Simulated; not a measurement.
A plane-wave DFT run (scalar-relativistic PAW potentials unless the input names others): input and command.

```yaml
crystal:
  lattice:
    - [3.0290730194, 0.0, 0.0]
    - [0.0, 3.0290730194, 0.0]
    - [0.0, 0.0, 3.0290730194]
  atoms:
    - { symbol: Al, position: [0.0, 0.0, 0.0] }
    - { symbol: Ir, position: [0.5, 0.5, 0.5] }
basis:
  ecutwfc: 420
  xc_grid: 1
kpoints:
  mp_grid: { grid: [14, 14, 14] }
hamiltonian:
  xc: pbe
scf:
  occupations: { method: gaussian, width: 0.1 }
  mixing: { preconditioner: kerker }
  lower_state_search: light
output:
  forces: true
  eigenvalues: true
  stress: true
relax:
  adjacent_minimum: "off"
  f_tol: 0.005
  max_steps: 80
  cell: { stress_tol: 0.05 }
```

```bash
dft run input.yaml --threads 2 --pin off --max-ram 5120MiB --backend cpu --events-out ev --progress --plain --runs-dir out
```

Abridged log:
```
Basis set: ecut = 420 eV, 515 PW (Γ)
Bands: 14, of which v1, the nominal top of the filled ones, is band 10 counted from 1 (9 counted from 0)
Symmetry: 48 space group operations
k-points: 120 of 2744
SCF iter   1: F=—  HF=-12474.662804 eV  |F-HF|=—  |Δ(HF+E_count)|=         —  Δρ=2.29e-3  dr2=5.84e-4  ethr=1.77e-3  ⟨swp⟩=4.2  Hψ=7858  notcnv=0
SCF iter   2: F=—  HF=-12474.663417 eV  |F-HF|=—  |Δ(HF+E_count)|=   6.13e-4  Δρ=1.36e-3  dr2=2.07e-4  ethr=2.92e-6  ⟨swp⟩=2.1  Hψ=3358  notcnv=0
SCF iter   3: F=—  HF=-12474.663528 eV  |F-HF|=—  |Δ(HF+E_count)|=   1.12e-4  Δρ=2.46e-4  dr2=2.30e-5  ethr=1.04e-6  ⟨swp⟩=2.0  Hψ=2314  notcnv=0
SCF iter   4: F=—  HF=-12474.663522 eV  |F-HF|=—  |Δ(HF+E_count)|=   6.66e-6  Δρ=1.15e-4  dr2=2.05e-6  ethr=1.15e-7  ⟨swp⟩=2.0  Hψ=2168  notcnv=0
SCF iter   5: F=-12474.663522 eV  HF=-12474.663522 eV  |F-HF|=2.18e-8  |Δ(HF+E_count)|=   1.55e-7  Δρ=1.70e-5  dr2=4.52e-8  ethr=1.03e-8  ⟨swp⟩=2.4  Hψ=2265  notcnv=0
SCF iter   6: F=-12474.663522 eV  HF=-12474.663522 eV  |F-HF|=6.51e-10  |Δ(HF+E_count)|=   1.69e-9  Δρ=3.35e-6  dr2=1.90e-9  ethr=2.26e-10  ⟨swp⟩=2.1  Hψ=5343  notcnv=0
SCF 1 converged in 6 iterations: F = -12474.663522 eV  dr2 = 1.90e-9
relax step   1: F+E_penalty+E_count = -12474.66352163 eV  Δ(F+E_penalty+E_count) = +0.000e0 eV  max|allowed force component| = 3.118e-29 eV/Å  Δτ_max = 0.0000 Å  P = -2.964 GPa  Ω = 27.793 Å³  (6 SCF iters, dr2 threshold 1.00e-7 eV, accepted)
Crystal: 2 atoms, lattice volume = 27.223 Å³
Initial density: handed on by an earlier stage of this run
Initial wavefunctions: those handed on with the density
SCF iter   1: F=—  HF=-12474.666363 eV  |F-HF|=—  |Δ(HF+E_count)|=         —  Δρ=1.50e-3  dr2=6.29e-4  ethr=3.66e-6  ⟨swp⟩=1.1  Hψ=10495  notcnv=0
SCF iter   2: F=—  HF=-12474.666145 eV  |F-HF|=—  |Δ(HF+E_count)|=   2.19e-4  Δρ=5.41e-4  dr2=4.19e-5  ethr=3.15e-6  ⟨swp⟩=2.6  Hψ=2349  notcnv=0
   ...
SCF iter   2: F=—  HF=-12474.667120 eV  |F-HF|=—  |Δ(HF+E_count)|=   2.93e-5  Δρ=2.00e-4  dr2=5.61e-6  ethr=3.63e-7  ⟨swp⟩=2.4  Hψ=2231  notcnv=0
SCF iter   3: F=—  HF=-12474.667118 eV  |F-HF|=—  |Δ(HF+E_count)|=   2.22e-6  Δρ=7.86e-5  dr2=1.01e-6  ethr=2.80e-8  ⟨swp⟩=2.0  Hψ=2131  notcnv=0
SCF iter   4: F=-12474.667117 eV  HF=-12474.667117 eV  |F-HF|=4.31e-8  |Δ(HF+E_count)|=   2.77e-7  Δρ=1.60e-5  dr2=7.29e-8  ethr=1.00e-9  ⟨swp⟩=4.3  Hψ=5318  notcnv=0
SCF 3 converged in 4 iterations: F = -12474.667117 eV  dr2 = 7.29e-8
relax step   3: F+E_penalty+E_count = -12474.66711743 eV  Δ(F+E_penalty+E_count) = -9.925e-4 eV  max|allowed force component| = 4.158e-30 eV/Å  Δτ_max = 0.0000 Å  P = -0.041 GPa  Ω = 27.430 Å³  energy of the carried Pulay correction = +1.571e-4 eV  (4 SCF iters, dr2 threshold 2.00e-7 eV, accepted)
Initial wavefunctions: pseudopotential atomic-orbital guess (no wavefunctions were taken with the density)
SCF iter   1: F=—  HF=-12474.666956 eV  |F-HF|=—  |Δ(HF+E_count)|=         —  Δρ=3.55e-5  dr2=1.12e-7  ethr=3.33e-9  ⟨swp⟩=3.7  Hψ=13621  notcnv=0
SCF iter   2: F=—  HF=-12474.666956 eV  |F-HF|=—  |Δ(HF+E_count)|=   5.73e-8  Δρ=1.98e-5  dr2=4.44e-8  ethr=5.62e-10  ⟨swp⟩=1.0  Hψ=1680  notcnv=0
SCF iter   3: F=—  HF=-12474.666956 eV  |F-HF|=—  |Δ(HF+E_count)|=   9.14e-9  Δρ=3.15e-6  dr2=2.43e-9  ethr=2.22e-10  ⟨swp⟩=2.1  Hψ=2889  notcnv=0
SCF iter   4: F=—  HF=-12474.666956 eV  |F-HF|=—  |Δ(HF+E_count)|=   1.16e-9  Δρ=1.04e-6  dr2=2.03e-10  ethr=1.21e-11  ⟨swp⟩=2.1  Hψ=2400  notcnv=0
SCF iter   5: F=-12474.666956 eV  HF=-12474.666956 eV  |F-HF|=1.82e-12  |Δ(HF+E_count)|=  6.18e-11  Δρ=9.01e-8  dr2=9.57e-13  ethr=1.00e-12  ⟨swp⟩=3.6  Hψ=7404  notcnv=0
SCF 4 converged in 5 iterations: F = -12474.666956 eV  dr2 = 9.57e-13
SCF converged after 5 iterations
Free energy (F): -12474.666956 eV
Harris-Foulkes:  -12474.666956 eV  (|F-HF|=1.82e-12)
Internal energy: -12474.664921 eV  (E = F + TS)
E sigma→0 (E₀):  -12474.665939 eV
Entropy (-TS):   -0.002035 eV (-1.017 meV/atom)
Fermi energy:    18.533673 eV
--- Forces (eV/Å), atoms counted from 1 ---
  atom   1  Al     0.00000000     0.00000000     0.00000000
  atom   2  Ir     0.00000000     0.00000000     0.00000000
--- Stress (GPa, compression-positive) ---
       -0.040565       0.000000       0.000000
        0.000000      -0.040565       0.000000
        0.000000       0.000000      -0.040565
  P = ⅓ Tr σ = -0.0406 GPa (-0.406 kbar)
--- Relaxed structure (3 steps of the walk, 3 accepted, 1 SCFs on fresh bases) ---
  F+E_penalty+E_count = -12474.66695624 eV   max|allowed force component| = 7.363e-30 eV/Å   (the final SCF, on the basis selected at the relaxed cell)
  cell:  # Å, volume = 27.4303 Å³
    - [3.01585232, 0.0, 0.0]
    - [0.0, 3.01585232, 0.0]
    - [0.0, 0.0, 3.01585232]
  atoms:
    - { symbol: Al, position: [0.0, 0.0, 0.0] }
    - { symbol: Ir, position: [0.5, 0.5, 0.5] }
```

Apart from outputs and empty bands, the input differs from a reference run on usual settings in scf.mixing.preconditioner: not typed → "kerker"; basis.xc_grid: not typed → 1; scf.lower_state_search: not typed → "light". The reference, at the same start, ended its own course with a relaxed volume of 13.72 Å³/atom, pressure -0.04 GPa, largest force 0.000 eV/Å, no gap on the mesh. This run converged in 20 SCF iterations over all its steps (reference: 26) with an energy at zero smearing 0.01 meV/atom below the reference's, a relaxed volume of 13.72 Å³/atom, pressure -0.04 GPa, largest force 0.000 eV/Å, no gap on the mesh.

Time: 4.2 s on 2 threads of Intel(R) Xeon(R) Platinum 8488C (Sapphire Rapids), on a shared host, peak memory 0.4 GiB.